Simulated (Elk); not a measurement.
## AlAs in Elk: convergence with rgkmax

Input of the first run (rgkmax 4); the others differ in this setting and in those tied to it:

The input elk.in:

```
tasks
  0

xctype
  20

rgkmax
  4

gmaxvr
  14.0

lmaxapw
  9

lmaxo
  8

nrmtscf
  1.5

nempty
  8

epspot
  1e-06

epsengy
  1e-05

maxscl
  120

stype
  3

swidth
  0.001837466

tforce
  .true.

sppath
  './'

avec
  0.00000000000 5.00485649312 5.00485649312
  5.00485649312 0.00000000000 5.00485649312
  5.00485649312 5.00485649312 0.00000000000

atoms
  2
  'As.in'
  1
  0.0000000000 0.0000000000 0.0000000000   0.000 0.000 0.000
  'Al.in'
  1
  0.5000000000 0.5000000000 0.5000000000   0.000 0.000 0.000

ngridk
  7 7 7
```

Contents of As.in:

```
 'As'                                       : spsymb
 'arsenic'                                  : spname
  -33.0000                                  : spzn
   136573.7220                              : spmass
  0.348155E-06    2.4000    44.7786    500    : rminsp, rmt, rmaxsp, nrmt
  12                                        : nstsp
   1   0   1   2.00000  T                   : nsp, lsp, ksp, occsp, spcore
   2   0   1   2.00000  T
   2   1   1   2.00000  T
   2   1   2   4.00000  T
   3   0   1   2.00000  T
   3   1   1   2.00000  T
   3   1   2   4.00000  T
   3   2   2   4.00000  F
   3   2   3   6.00000  F
   4   0   1   2.00000  F
   4   1   1   1.00000  F
   4   1   2   2.00000  F
   1                                        : apword
    0.1500   0  F                           : apwe0, apwdm, apwve
   0                                        : nlx
   5                                        : nlorb
   0   2                                    : lorbl, lorbord
    0.1500   0  F                           : lorbe0, lorbdm, lorbve
    0.1500   1  F
   1   2                                    : lorbl, lorbord
    0.1500   0  F                           : lorbe0, lorbdm, lorbve
    0.1500   1  F
   2   2                                    : lorbl, lorbord
    0.1500   0  F                           : lorbe0, lorbdm, lorbve
    0.1500   1  F
   2   2                                    : lorbl, lorbord
    0.1500   0  F                           : lorbe0, lorbdm, lorbve
   -1.4917   0  T
   0   2                                    : lorbl, lorbord
    0.1500   0  F                           : lorbe0, lorbdm, lorbve
   -0.5401   0  T
```

Al.in

```
 'Al'                                       : spsymb
 'aluminium'                                : spname
  -13.0000                                  : spzn
   49184.33496                              : spmass
  0.554700E-06    2.2000    55.3437    400    : rminsp, rmt, rmaxsp, nrmt
   6                                        : nstsp
   1   0   1   2.00000  T                   : nsp, lsp, ksp, occsp, spcore
   2   0   1   2.00000  T
   2   1   1   2.00000  F
   2   1   2   4.00000  F
   3   0   1   2.00000  F
   3   1   1   1.00000  F
   1                                        : apword
    0.1500   0  F                           : apwe0, apwdm, apwve
   0                                        : nlx
  4    : nlorb
   0   2                                    : lorbl, lorbord
    0.1500   0  F                           : lorbe0, lorbdm, lorbve
    0.1500   1  F
   1   2                                    : lorbl, lorbord
    0.1500   0  F                           : lorbe0, lorbdm, lorbve
    0.1500   1  F
   1   2                                    : lorbl, lorbord
    0.1500   0  F                           : lorbe0, lorbdm, lorbve
   -2.5562   0  T
   2   2
    0.3000   0  F
    0.3000   1  F
```

Potentials or basis: APW+lo.

Launch:

```console
$ OMP_NUM_THREADS=2 elk
```

Measurements of this composition are mostly on another form, of space group No. 216.

Hardware: 2 threads of Arm Neoverse V1 (shared host).

Task: The values tried are 4, 5, 6, 7, 8, 9, 10, 11, loosest first. From which on does the energy stay within 1 meV/atom of the tightest run that finished?

Result: From 10 on.

| rgkmax | energy less the tightest run, at zero smearing (meV/atom) | SCF cycles | CPU time (s) | peak memory (GiB) |
| --- | --- | --- | --- | --- |
| 4 | 1368.66 | 15 | 9.1 | 0.08 |
| 5 | 426.93 | 16 | 10 | 0.07 |
| 6 | 129.94 | 16 | 11 | 0.07 |
| 7 | 35.97 | 16 | 12 | 0.07 |
| 8 | 8.78 | 17 | 14 | 0.08 |
| 9 | 1.91 | 16 | 17 | 0.08 |
| 10 | 0.33 | 16 | 22 | 0.09 |
| 11 | 0.00 | 17 | 37 | 0.11 |

The tightest run that finished is the yardstick and may itself not be fully converged.

Caveat, for the tightest run too: some core charge leaks from the spheres.
